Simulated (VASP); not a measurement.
# Cu2Se (Berzelianite) (F-43m) in VASP: a series of runs, part 2 of 2

VASP 6.6.1.

## (3) Single point, PBE, spin-orbit coupling, no magnetisation

File INCAR:

```
ALGO = Normal ; EDIFF = 1E-7
ENCUT = 650 ; GGA = PE
GGA_COMPAT = False ; ISIF = 2
ISMEAR = 0 ; LASPH = True
LCHARG = False ; LMAXMIX = 4
LORBIT = 11 ; LREAL = False
LSORBIT = True ; LWAVE = False
MAGMOM = 0 0 0 0 0 0 0 0 0 ; NBANDS = 44
NELM = 100 ; PREC = Accurate
SIGMA = 0.02
```

File KPOINTS:

```
k-points
0
Gamma
  6 6 6
```

File POSCAR:

```
Cu2Se
1.0
    0.0000000000      2.9200000000      2.9200000000
    2.9200000000      0.0000000000      2.9200000000
    2.9200000000      2.9200000000      0.0000000000
Se Cu
1 2
Direct
    0.0000000000      0.0000000000      0.0000000000
    0.5000000000      0.5000000000      0.5000000000
    0.7500000000      0.7500000000      0.7500000000
```

Potentials or basis: VASP PAW PBE potentials, release 64 (Se, Cu).

Command:

```sh
> cat potpaw_PBE.64/Se/POTCAR potpaw_PBE.64/Cu/POTCAR > POTCAR
> mpirun -np 1 vasp_ncl > vasp.out
```

OUTCAR:

```text
EDIFF = 1E-7
   ENCUT = 650
   GGA = PE
   ISIF = 2
   ISMEAR = 0
   LASPH = True
   LORBIT = 11
   LREAL = False
   LSORBIT = True
   NELM = 100
   PREC = Accurate

 Found     22 irreducible k-points:

 Following reciprocal coordinates:
            Coordinates               Weight
  0.000000  0.000000  0.000000      1.000000
  0.166667  0.000000  0.000000      4.000000
 -0.166667  0.000000  0.000000      4.000000
  0.333333  0.000000  0.000000      4.000000
 -0.333333  0.000000  0.000000      4.000000
  0.500000  0.000000  0.000000      4.000000
   k-points           NKPTS =     22   k-points in BZ     NKDIM =     22   number of bands    NBANDS=     44
   number of dos      NEDOS =    301   number of ions     NIONS =      3
   total plane-waves  NPLWV =  46656
   dimension x,y,z NGX =    36 NGY =   36 NGZ =   36
   dimension x,y,z NGXF=    72 NGYF=   72 NGZF=   72
   ions per type =               1   2
   NGX,Y,Z   is equivalent  to a cutoff of  14.49, 14.49, 14.49 a.u.
   NGXF,Y,Z  is equivalent  to a cutoff of  28.99, 28.99, 28.99 a.u.
 SYSTEM =  unknown system
   PREC   = accura    normal or accurate (medium, high low for compatibility)
   ISTART =      0    job   : 0-new  1-cont  2-samecut
   ICHARG =      2    charge: 1-file 2-atom 10-const
   ISPIN  =      1    spin polarized calculation?
   LNONCOLLINEAR =      T non collinear calculations
   LSORBIT =      T    spin-orbit coupling
   LASPH  =      T    aspherical Exc in radial PAW
   ENCUT  =  650.0 eV  47.77 Ry    6.91 a.u.   8.58  8.58  8.58*2*pi/ulx,y,z
   NELM   =    100;   NELMIN=  2; NELMDL= -5     # of ELM steps
   EDIFF  = 0.1E-06   stopping-criterion for ELM
   LREAL  =      F    real-space projection
   EDIFFG = 0.1E-05   stopping-criterion for IOM
   NSW    =      0    number of steps for IOM
   IBRION =     -1    ionic relax: 0-MD 1-quasi-New 2-CG
   NFREE  =      0    steps in history (QN), initial steepest desc. (CG)
   ISIF   =      2    stress and relaxation
   ISYM   =      2    0-nonsym 1-usesym 2-fastsym
   POTIM  = 0.5000    time-step for ionic-motion
[... 335 lines left out ...]
 -----------------------------------------------------------------------------------
      0.00000      0.00000      0.00000        -0.000000      0.000000      0.000000
      2.92000      2.92000      2.92000         0.000000      0.000000      0.000000
      4.38000      4.38000      4.38000        -0.000000     -0.000000     -0.000000
 -----------------------------------------------------------------------------------
    total drift:                                0.000000      0.000000      0.000000

  FREE ENERGIE OF THE ION-ELECTRON SYSTEM (eV)
  ---------------------------------------------------
  free  energy   TOTEN  =       -10.8820358211 eV

  energy  without entropy=      -10.8816494800  energy(sigma->0) =      -10.88184265

 Spin-Orbit-Coupling matrix elements

 Ion:    1  E_soc:     -0.0409654
 l=   1
     0.0000000    -0.0068101    -0.0068101
    -0.0068101     0.0000000    -0.0068101
    -0.0068101    -0.0068101     0.0000000
 l=   2
     0.0000000    -0.0000042     0.0000000    -0.0000042    -0.0000133
    -0.0000042     0.0000000    -0.0000100    -0.0000042    -0.0000033
     0.0000000    -0.0000100     0.0000000    -0.0000100     0.0000000
    -0.0000042    -0.0000042    -0.0000100     0.0000000    -0.0000033
    -0.0000133    -0.0000033     0.0000000    -0.0000033     0.0000000
 l=   3
     0.0000000     0.0000000     0.0000000     0.0000000     0.0000000     0.0000000     0.0000000
     0.0000000     0.0000000     0.0000000     0.0000000     0.0000000     0.0000000     0.0000000
     0.0000000     0.0000000     0.0000000     0.0000000     0.0000000     0.0000000     0.0000000
     0.0000000     0.0000000     0.0000000     0.0000000     0.0000000     0.0000000     0.0000000
[... 29 lines left out ...]
 l=   2
     0.0000000    -0.0003093     0.0000000    -0.0003093    -0.0012982
    -0.0003093     0.0000000    -0.0009737    -0.0003093    -0.0003246
     0.0000000    -0.0009737     0.0000000    -0.0009737     0.0000000
    -0.0003093    -0.0003093    -0.0009737     0.0000000    -0.0003246
    -0.0012982    -0.0003246     0.0000000    -0.0003246     0.0000000
 l=   3
     0.0000000     0.0000000     0.0000000     0.0000000     0.0000000     0.0000000     0.0000000
     0.0000000     0.0000000     0.0000000     0.0000000     0.0000000     0.0000000     0.0000000
     0.0000000     0.0000000     0.0000000     0.0000000     0.0000000     0.0000000     0.0000000
     0.0000000     0.0000000     0.0000000     0.0000000     0.0000000     0.0000000     0.0000000
     0.0000000     0.0000000     0.0000000     0.0000000     0.0000000     0.0000000     0.0000000
     0.0000000     0.0000000     0.0000000     0.0000000     0.0000000     0.0000000     0.0000000
     0.0000000     0.0000000     0.0000000     0.0000000     0.0000000     0.0000000     0.0000000

 total charge

# of ion       s       p       d       tot
------------------------------------------
    1        1.462   2.251   0.057   3.770
    2        0.334   0.216   9.316   9.866
    3        0.391   0.359   9.227   9.977
--------------------------------------------------
tot          2.188   2.826  18.600  23.613

 magnetization (x)

# of ion       s       p       d       tot
------------------------------------------
    1        0.000  -0.000   0.000  -0.000
    2        0.000   0.000  -0.000  -0.000
    3       -0.000   0.000   0.000  -0.000
--------------------------------------------------
tot         -0.000  -0.000  -0.000  -0.000

 magnetization (y)

# of ion       s       p       d       tot
------------------------------------------
    1        0.000  -0.000   0.000  -0.000
    2        0.000   0.000  -0.000  -0.000
    3        0.000   0.000   0.000   0.000
--------------------------------------------------
tot          0.000  -0.000  -0.000  -0.000

 magnetization (z)

# of ion       s       p       d       tot
------------------------------------------
    1       -0.000   0.000   0.000   0.000
    2        0.000   0.000  -0.000  -0.000
    3        0.000  -0.000  -0.000  -0.000
--------------------------------------------------
tot          0.000   0.000  -0.000  -0.000
```

These settings aren't checked as converged: the numbers below hold their error.

Results:

```yaml
Free_energy: -10.8820 eV
Pressure: -1.3 GPa
Valence_electrons_inside_the_program's_atomic_spheres: Se 3.77; Cu 9.87, 9.98
```

Caveat: the run has no spin polarisation.
